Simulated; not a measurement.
RbCNO: input, output and frames of a trajectory

Method: DFT PBE, scalar-relativistic, plane waves, PAW. The runs took a 420 eV cutoff, a shifted (0.5, 0.5, 0.5 steps) 2×2×2 mesh and Fermi–Dirac smearing (0.22 eV). The mesh is coarse. No spin polarisation.

16 atoms, starting at 1.10 times the perfect crystal's volume (space group Ima2, the cell as given, not relaxed at this level); Langevin thermostat at 2600 K (friction 0.05 fs⁻¹), fixed cell; 60 steps of 2 fs. The run is short and not equilibrated.

The run converged.

Command:
```bash
dft run input.yaml --threads 4 --pin off --max-ram 5120MiB --backend cpu --events-out ev --progress --plain --runs-dir out
```

Input:
```yaml
crystal:
  lattice:
    - [0.0, 6.5918765536, 0.0]
    - [0.0, 0.0, 6.6185837047]
    - [7.7753093172, 0.0, 0.0]
  atoms:
    - { symbol: Rb, position: [0.0, 0.248043, 0.0] }
    - { symbol: Rb, position: [0.5, 0.748043, 0.5] }
    - { symbol: Rb, position: [0.0, 0.248043, 0.5] }
    - { symbol: Rb, position: [0.5, 0.748043, 0.0] }
    - { symbol: C, position: [0.497742, 0.251385, 0.75] }
    - { symbol: C, position: [0.997742, 0.751385, 0.25] }
    - { symbol: C, position: [0.502258, 0.251385, 0.25] }
    - { symbol: C, position: [0.002258, 0.751385, 0.75] }
    - { symbol: "N", position: [0.366425, 0.384712, 0.75] }
    - { symbol: "N", position: [0.866425, 0.884712, 0.25] }
    - { symbol: "N", position: [0.133575, 0.884712, 0.75] }
    - { symbol: "N", position: [0.633575, 0.384712, 0.25] }
    - { symbol: O, position: [0.134735, 0.615859, 0.25] }
    - { symbol: O, position: [0.634735, 0.115859, 0.75] }
    - { symbol: O, position: [0.365265, 0.115859, 0.25] }
    - { symbol: O, position: [0.865265, 0.615859, 0.75] }
basis:
  ecutwfc: 420
kpoints:
  mp_grid: { grid: [2, 2, 2], shift: [0.5, 0.5, 0.5] }
hamiltonian:
  xc: pbe
scf:
  occupations: { method: fermi_dirac, width: 0.2241 }
  lower_state_search: "off"
  convergence: { dr2_threshold: 1.0e-07 }
output:
  forces: true
  stress: true
md:
  timestep: 2.0
  n_steps: 60
  ensemble: nvt_langevin
  temperature: 2600.0
  initial_velocities: maxwell_boltzmann
  seed: 79550
  friction: 0.05
```

Output (its end):
```
...
md step    60: t =   120.00 fs T =  2721.4 K  F+E_penalty+E_count = -17879.13384848 eV  E_kin = 5.628307 eV  P_inst = 0.6603 GPa (10 SCF iters)
SCF converged after 10 iterations
Free energy (F): -17879.133848 eV
Harris-Foulkes:  -17879.133848 eV  (|F-HF|=2.13e-8)
Internal energy: -17879.130330 eV  (E = F + TS)
E sigma→0 (E₀):  -17879.132089 eV
Entropy (-TS):   -0.003518 eV (-0.220 meV/atom)
Fermi energy:    3.608274 eV
--- Per-component energies (eV) ---
  E_band       = -703.962405
  E_kinetic    = 2329.096920
  E_local      = -6549.822142  (includes V_loc(G=0)·N_el)
  E_nonlocal   = 1183.237381
  E_hartree    = 2089.196458
  E_xc         = -1239.805635
  E_vxc        = -1452.746904  (∫ρ·V_xc dr)
  E_paw        = -12008.753568  (= ΣΔE_a)
  E_vpaw       = -392.133053  (= ΣTr[D̂ρ^β])
  E_aug_tail   = 0.010138  (compensation charges beyond the density's cutoff)
  E_ewald      = -3682.289883
  E_smearing   = -0.003518  (= −TS)
  E_closure    = 0.000000  (closes the sum)
  Σ components = -17879.133848   (vs F -17879.133848, Δ=0.00e0)
--- Forces (eV/Å), atoms counted from 1 ---
  atom   1  Rb     0.54572579    -0.23644967    -0.07859688
  atom   2  Rb     0.34180434    -0.40793259    -0.33618958
  atom   3  Rb     0.52764544    -0.51655027     0.21171435
  atom   4  Rb     0.44237683    -0.04449087     0.70392091
  atom   5  C      5.20310935    -0.78905475     1.14120222
  atom   6  C      0.13829743     1.57910285    -1.02906108
  atom   7  C     -2.49097748     6.77792020     7.10132559
  atom   8  C      1.91765081    -0.30158905     1.77539814
  atom   9  N     -5.75166004     1.14325158    -3.45679952
  atom  10  N     -2.59584303     2.20506992    -6.04442394
  atom  11  N     -1.17436899     0.32183631    -1.01175871
  atom  12  N      0.87828270    -0.26560963     0.56368811
  atom  13  O      1.54889301    -3.69372489     6.61017652
  atom  14  O      0.01300075    -0.57951903     1.52012642
  atom  15  O      0.76762698    -5.22598185    -7.64342428
  atom  16  O     -0.31163969     0.03364015    -0.02731683
  max |Σ_I F_I| component: 8.16e-5 eV/Å
--- Stress (GPa, compression-positive) ---
       -0.366281       0.776794      -3.124468
        0.776795       0.745033       6.581531
       -3.124471       6.581529      -3.714384
  P = ⅓ Tr σ = -1.1119 GPa (-11.119 kbar)
--- MD trajectory: 60 steps, t = 0.0 → 120.0 fs ---
  final state: T = 2721.4 K   F+E_penalty+E_count = -17879.13384848 eV   E_kin = 5.628307 eV
```

Frames along the run (Å, eV/Å; dE is the potential energy from the first frame):

```xyz
16
Lattice="0.000 6.592 0.000 0.000 0.000 6.619 7.775 0.000 0.000" Properties=species:S:1:pos:R:3:forces:R:3 pbc="T T T" time_fs=0.00 dE_eV=0.0000 T_K=2438
Rb    0.000    0.000    1.642    0.000    0.000   -0.036
Rb    3.888    3.296    4.951    0.000    0.000   -0.036
Rb    3.888    0.000    1.642    0.000    0.000   -0.036
Rb    0.000    3.296    4.951    0.000    0.000   -0.036
C     5.831    3.281    1.664    0.000   -0.315    0.442
C     1.944    6.577    4.973    0.000   -0.315    0.442
C     1.944    3.311    1.664    0.000    0.315    0.442
C     5.831    0.015    4.973    0.000    0.315    0.442
N     5.831    2.415    2.546    0.000    2.299   -2.367
N     1.944    5.711    5.856    0.000    2.299   -2.367
N     5.831    0.881    5.856    0.000   -2.299   -2.367
N     1.944    4.176    2.546    0.000   -2.299   -2.367
O     1.944    0.888    4.076    0.000   -2.003    1.961
O     5.831    4.184    0.767    0.000   -2.003    1.961
O     1.944    2.408    0.767    0.000    2.003    1.961
O     5.831    5.704    4.076    0.000    2.003    1.961
16
Lattice="0.000 6.592 0.000 0.000 0.000 6.619 7.775 0.000 0.000" Properties=species:S:1:pos:R:3:forces:R:3 pbc="T T T" time_fs=10.00 dE_eV=1.5147 T_K=1851
Rb   -0.107    0.031    1.643    0.167   -0.081   -0.030
Rb    3.880    3.346    4.950   -0.010    0.036   -0.099
Rb    3.917    0.016    1.700   -0.143   -0.071   -0.053
Rb   -0.014    3.298    4.913    0.073    0.081   -0.090
C     5.785    3.350    1.807   -0.163    1.751   -2.098
C     2.043    6.572    5.017   -0.158   -2.296    0.441
C     2.117    3.358    1.566   -3.504    4.208    6.730
C     5.984    0.135    4.741   -2.648   -3.240    0.994
N     5.829    2.461    2.508    0.363   -5.780    5.230
N     2.086    5.618    5.719    0.185   -0.740    1.889
N     5.918    0.865    5.727    0.913   -1.006   -2.697
N     1.767    4.069    2.564    2.478   -1.761   -3.538
O     1.944    0.743    4.116   -0.112    3.119   -2.215
O     5.714    4.164    0.965   -0.184    3.959   -3.265
O     1.999    2.525    0.739    0.991   -2.422   -3.141
O     5.710    5.660    3.979    1.753    4.243    1.942
16
Lattice="0.000 6.592 0.000 0.000 0.000 6.619 7.775 0.000 0.000" Properties=species:S:1:pos:R:3:forces:R:3 pbc="T T T" time_fs=18.00 dE_eV=1.3328 T_K=2334
Rb   -0.158    0.073    1.694    0.276    0.035   -0.182
Rb    3.906    3.373    4.991   -0.021   -0.145   -0.048
Rb    3.921    0.072    1.736   -0.260    0.059   -0.084
Rb   -0.026    3.292    4.935    0.183   -0.043   -0.025
C     5.756    3.352    1.806    0.538   -2.606    1.820
C     2.038    6.508    5.011   -0.066    2.198   -4.339
C     1.965    3.507    1.618    1.199   -6.270   -6.753
C     6.146    0.050    4.617   -2.133    4.546    5.728
N     5.897    2.414    2.589   -0.435    1.922   -1.627
N     2.113    5.559    5.687    0.001   -1.697    2.726
N     6.036    0.902    5.504    2.228   -0.525   -1.205
N     1.856    4.088    2.590   -0.720    3.818    4.843
O     1.995    0.711    4.035   -0.055   -0.182    1.693
O     5.649    4.255    1.005   -0.085    0.699   -0.488
O     2.128    2.643    0.669   -0.529    2.233    1.848
O     5.629    5.769    4.022   -0.121   -4.040   -3.909
16
Lattice="0.000 6.592 0.000 0.000 0.000 6.619 7.775 0.000 0.000" Properties=species:S:1:pos:R:3:forces:R:3 pbc="T T T" time_fs=28.00 dE_eV=2.4104 T_K=2025
Rb   -0.176    0.116    1.763    0.348   -0.258   -0.220
Rb    3.927    3.366    5.041    0.024   -0.030   -0.187
Rb    3.926    0.135    1.746   -0.366   -0.141   -0.242
Rb   -0.033    3.274    4.932    0.448    0.357   -0.073
C     5.865    3.233    1.757   -1.366    2.979    0.361
C     1.952    6.368    4.827    2.170   -4.324    4.589
C     1.793    3.396    1.603    4.351    3.975    5.422
C     6.039   -0.022    4.621   -0.325    5.037    2.593
N     5.996    2.404    2.660   -0.190    1.704   -3.062
N     2.164    5.486    5.694   -1.614    2.837   -2.366
N     6.283    1.003    5.323   -0.547   -4.756   -1.932
N     1.951    4.121    2.685   -2.656   -3.115   -4.622
O     2.060    0.647    4.022   -0.687    1.937   -1.958
O     5.589    4.310    1.024    1.468   -4.448    2.145
O     2.373    2.829    0.684   -1.808   -1.112   -0.733
O     5.568    5.777    3.817    0.748   -0.642    0.286
16
Lattice="0.000 6.592 0.000 0.000 0.000 6.619 7.775 0.000 0.000" Properties=species:S:1:pos:R:3:forces:R:3 pbc="T T T" time_fs=36.00 dE_eV=2.4301 T_K=2831
Rb   -0.131    0.132    1.840    0.353   -0.204   -0.179
Rb    3.896    3.360    5.097    0.062    0.041   -0.230
Rb    3.966    0.172    1.755   -0.422   -0.023   -0.265
Rb   -0.051    3.287    4.938    0.541    0.464    0.039
C     5.977    3.242    1.739   -1.965    1.938    0.787
C     1.878    6.282    4.795    1.841   -0.344    1.747
C     1.826    3.418    1.739    5.612   -1.892   -5.107
C     5.893    0.053    4.729    0.925    0.229   -3.509
N     6.182    2.472    2.650    0.297    0.070   -1.529
N     2.055    5.482    5.680   -1.093    0.250   -0.329
N     6.382    1.004    5.313   -1.659   -2.526    0.357
N     1.997    4.067    2.708   -1.840    0.927    1.918
O     2.018    0.604    4.005   -0.804    0.656   -1.217
O     5.523    4.192    1.047    1.510   -1.747    0.227
O     2.460    2.883    0.662   -3.903    0.480    3.255
O     5.606    5.855    3.715    0.545    1.681    4.036
16
Lattice="0.000 6.592 0.000 0.000 0.000 6.619 7.775 0.000 0.000" Properties=species:S:1:pos:R:3:forces:R:3 pbc="T T T" time_fs=46.00 dE_eV=1.5536 T_K=2304
Rb   -0.072    0.153    1.912    0.393   -0.297   -0.365
Rb    3.871    3.361    5.144    0.118    0.016   -0.377
Rb    3.981    0.163    1.790   -0.558   -0.050   -0.638
Rb   -0.095    3.298    4.950    0.530    0.292    0.262
C     6.049    3.341    1.762   -2.185    1.512   -1.017
C     1.972    6.267    4.759    0.141   -3.421    3.447
C     2.159    3.380    1.755   -0.355    2.957    1.828
C     5.865    0.045    4.652    4.956    6.818    6.534
N     6.525    2.593    2.573   -0.370    0.445   -1.013
N     1.979    5.388    5.585   -0.150    0.827   -0.036
N     6.467    0.853    5.385   -2.359   -2.466   -0.530
N     1.935    4.102    2.753    0.727   -2.774   -3.154
O     2.011    0.525    3.947    0.077    3.189   -2.963
O     5.393    4.130    0.997    2.148   -1.750    1.524
O     2.422    2.852    0.667   -0.536   -0.589    1.472
O     5.555    6.045    3.720   -2.577   -4.709   -4.975
16
Lattice="0.000 6.592 0.000 0.000 0.000 6.619 7.775 0.000 0.000" Properties=species:S:1:pos:R:3:forces:R:3 pbc="T T T" time_fs=56.00 dE_eV=1.8268 T_K=2436
Rb   -0.068    0.211    1.982    0.426   -0.289   -0.378
Rb    3.856    3.419    5.148    0.149   -0.317   -0.177
Rb    3.999    0.197    1.801   -0.621    0.113   -0.782
Rb   -0.073    3.287    4.945    0.480    0.181    0.351
C     6.042    3.492    1.798    0.076   -3.079    0.255
C     2.107    6.235    4.752   -0.950    2.068   -1.621
C     2.427    3.425    1.826   -2.035   -3.335   -4.785
C     5.860    0.159    4.676    1.372   -0.464    0.650
N     6.630    2.664    2.514   -1.827    2.998   -1.823
N     2.082    5.382    5.581    0.134    0.367    0.347
N     6.428    0.764    5.569   -1.639   -0.843   -1.373
N     1.835    3.965    2.664   -0.159    2.950    4.116
O     2.000    0.566    3.880    0.645   -1.689    1.709
O     5.326    4.049    0.945    1.314    0.265    1.242
O     2.342    2.695    0.791    2.149    0.092    0.591
O     5.465    6.006    3.743    0.487    0.982    1.679
16
Lattice="0.000 6.592 0.000 0.000 0.000 6.619 7.775 0.000 0.000" Properties=species:S:1:pos:R:3:forces:R:3 pbc="T T T" time_fs=64.00 dE_eV=2.9083 T_K=2622
Rb   -0.054    0.287    2.053    0.351   -0.229   -0.381
Rb    3.827    3.454    5.165    0.341   -0.504   -0.180
Rb    4.014    0.222    1.824   -0.400   -0.130   -0.670
Rb   -0.055    3.273    4.927    0.429    0.245    0.284
C     5.977    3.456    1.786   -1.286    1.124   -1.610
C     2.155    6.336    4.734   -0.063    0.446   -0.723
C     2.527    3.274    1.864   -5.761    3.557    4.765
C     5.874    0.211    4.753    0.824   -3.002   -0.711
N     6.584    2.813    2.501    3.215   -3.853    4.338
N     2.242    5.453    5.531   -0.456    0.759    0.464
N     6.393    0.728    5.733   -1.757   -0.599   -2.306
N     1.819    3.884    2.685    3.434    0.928    0.490
O     2.074    0.624    3.858    0.083   -0.437    0.928
O     5.352    4.069    1.004   -2.327    2.734   -3.054
O     2.314    2.506    1.000    2.258   -4.419   -5.410
O     5.541    5.959    3.768    1.114    3.382    3.775
16
Lattice="0.000 6.592 0.000 0.000 0.000 6.619 7.775 0.000 0.000" Properties=species:S:1:pos:R:3:forces:R:3 pbc="T T T" time_fs=74.00 dE_eV=2.6260 T_K=1747
Rb   -0.070    0.358    2.090    0.383   -0.294   -0.660
Rb    3.782    3.494    5.163    0.618   -1.072   -0.054
Rb    3.993    0.252    1.816   -0.203   -0.196   -0.651
Rb   -0.061    3.251    4.940    0.582    0.211    1.087
C     5.911    3.321    1.778    2.522    0.785    2.846
C     2.126    6.468    4.736    2.021   -0.704   -0.348
C     2.259    3.154    2.044    1.083   -7.187  -10.493
C     5.973    0.099    4.753    2.560    4.968    8.606
N     6.678    2.852    2.687   -4.287    1.217   -4.821
N     2.476    5.567    5.470   -1.914    2.404   -0.215
N     6.308    0.710    5.776   -0.635   -1.166   -2.257
N     1.858    3.900    2.779   -1.672    5.059    5.722
O     2.080    0.741    3.832   -0.718   -0.567    1.360
O     5.283    4.071    0.997    1.029   -1.879    1.106
O     2.319    2.381    0.914    0.541    2.265    4.382
O     5.626    6.085    3.845   -1.907   -3.844   -5.609
16
Lattice="0.000 6.592 0.000 0.000 0.000 6.619 7.775 0.000 0.000" Properties=species:S:1:pos:R:3:forces:R:3 pbc="T T T" time_fs=84.00 dE_eV=2.7783 T_K=2260
Rb   -0.112    0.415    2.076    0.472   -0.174   -0.512
Rb    3.734    3.501    5.153    0.668   -1.007   -0.160
Rb    3.988    0.294    1.762   -0.179   -0.378   -0.425
Rb   -0.054    3.238    4.973    0.609    0.169    0.893
C     5.954    3.297    1.818   -2.393    2.449   -2.600
C     2.336    6.481    4.740   -2.548    5.985   -5.626
C     1.942    2.961    1.866    2.129    5.504    5.120
C     6.074    0.081    4.793   -1.363    0.488   -0.220
N     6.523    3.065    2.772    3.522   -3.439    5.258
N     2.612    5.706    5.505    1.563   -4.431    5.688
N     6.283    0.682    5.844   -0.163   -1.666   -2.412
N     1.961    3.823    2.892   -0.786   -5.219   -6.204
O     1.988    0.754    3.907    0.466   -0.572    0.548
O     5.311    3.901    1.027   -1.922    0.905   -3.653
O     2.305    2.297    0.884   -1.437    0.312    0.811
O     5.700    6.140    3.679    1.362    1.074    3.495
16
Lattice="0.000 6.592 0.000 0.000 0.000 6.619 7.775 0.000 0.000" Properties=species:S:1:pos:R:3:forces:R:3 pbc="T T T" time_fs=92.00 dE_eV=3.1601 T_K=2352
Rb   -0.148    0.446    2.049    0.650   -0.054   -0.731
Rb    3.695    3.496    5.142    0.560   -0.959   -0.114
Rb    3.998    0.336    1.737   -0.163   -0.316   -0.626
Rb   -0.025    3.194    5.001    1.115    0.128    1.819
C     5.954    3.362    1.900   -2.381    2.770   -0.976
C     2.567    6.568    4.636   -3.663   -2.785    5.699
C     1.943    2.916    1.900    2.451   -4.658   -7.980
C     5.975    0.126    4.741    1.647    1.995    4.364
N     6.529    3.175    2.957   -1.659   -0.754   -3.426
N     2.620    5.736    5.651    0.706    4.799   -5.268
N     6.317    0.632    5.794   -0.808   -0.626   -1.107
N     1.954    3.623    2.771   -0.923    4.997    6.625
O     1.911    0.817    3.958    2.445   -1.275    0.193
O     5.215    3.851    0.948    2.834   -2.067    2.659
O     2.280    2.262    0.863   -1.671    0.262    1.112
O     5.780    6.231    3.676   -1.140   -1.457   -2.243
16
Lattice="0.000 6.592 0.000 0.000 0.000 6.619 7.775 0.000 0.000" Properties=species:S:1:pos:R:3:forces:R:3 pbc="T T T" time_fs=102.00 dE_eV=3.6850 T_K=2620
Rb   -0.132    0.494    1.975    0.625   -0.045   -0.361
Rb    3.662    3.521    5.105    0.478   -0.496    0.112
Rb    4.026    0.369    1.743   -0.091   -0.504   -0.590
Rb    0.048    3.134    4.992    0.905    0.052    1.726
C     5.876    3.650    2.058   -0.688   -1.393   -3.547
C     2.638    6.620    4.825   -2.680    4.257   -4.926
C     2.166    2.785    1.908   -0.681    2.676   -0.829
C     5.885    0.193    4.790    5.574    1.401    6.153
N     6.660    3.211    2.885   -2.800    1.226   -2.401
N     2.671    5.901    5.667    2.618   -7.232    9.136
N     6.539    0.543    5.857   -4.169   -1.077   -4.417
N     1.944    3.590    2.815    0.912   -2.576   -2.113
O     2.037    0.695    4.043   -0.278    3.320   -3.961
O     5.169    3.844    0.965    2.382    0.032    4.331
O     2.310    2.200    0.780   -0.530    0.738    2.640
O     5.772    6.293    3.695   -1.577   -0.380   -0.954
16
Lattice="0.000 6.592 0.000 0.000 0.000 6.619 7.775 0.000 0.000" Properties=species:S:1:pos:R:3:forces:R:3 pbc="T T T" time_fs=110.00 dE_eV=3.7299 T_K=3022
Rb   -0.144    0.507    1.977    0.494   -0.050   -0.242
Rb    3.645    3.565    5.109    0.640   -0.502    0.137
Rb    4.077    0.418    1.745    0.066   -0.623   -0.516
Rb    0.107    3.148    4.979    0.202    0.063    0.768
C     5.778    3.712    2.047    0.006   -0.931   -2.263
C     2.618    6.765    4.971    0.201   -5.278    3.457
C     2.297    2.782    2.002   -1.193   -0.697   -6.625
C     5.950    0.137    4.899   -0.475   -2.377   -5.887
N     6.604    3.238    2.716    2.061   -1.054    3.472
N     2.862    5.903    5.841   -0.381    3.707   -1.824
N     6.636    0.474    5.767    1.283    1.640    4.058
N     1.944    3.623    2.771    0.915   -1.034    0.054
O     2.189    0.696    3.981   -0.303    1.919   -1.359
O     5.156    3.879    1.043   -2.440    1.734   -1.829
O     2.360    2.105    0.698   -0.350    2.753    6.179
O     5.668    6.280    3.739   -0.726    0.731    2.418
16
Lattice="0.000 6.592 0.000 0.000 0.000 6.619 7.775 0.000 0.000" Properties=species:S:1:pos:R:3:forces:R:3 pbc="T T T" time_fs=120.00 dE_eV=4.9383 T_K=2721
Rb   -0.173    0.544    2.002    0.546   -0.236   -0.079
Rb    3.654    3.581    5.151    0.342   -0.408   -0.336
Rb    4.132    0.461    1.757    0.528   -0.517    0.212
Rb    0.126    3.182    4.970    0.442   -0.044    0.704
C     5.719    3.605    1.979    5.203   -0.789    1.141
C     2.664    6.565    5.136    0.138    1.579   -1.029
C     2.356    2.773    1.747   -2.491    6.778    7.101
C     5.979   -0.015    4.828    1.918   -0.302    1.775
N     6.700    3.256    2.748   -5.752    1.143   -3.457
N     3.062    6.066    6.220   -2.596    2.205   -6.044
N     6.648    0.227    5.816   -1.174    0.322   -1.012
N     2.036    3.559    2.603    0.878   -0.266    0.564
O     2.284    0.765    3.808    1.549   -3.694    6.610
O     5.116    4.020    0.985    0.013   -0.580    1.520
O     2.430    2.111    0.831    0.768   -5.226   -7.643
O     5.468    6.183    3.797   -0.312    0.034   -0.027
```

Wall times with 16 atoms in the input: PBE single point, 2.5 s; PBE dynamics run, 3.4 min. They ran on 4 threads (processor not recorded). This isn't a like-for-like benchmark. The program was a development build.
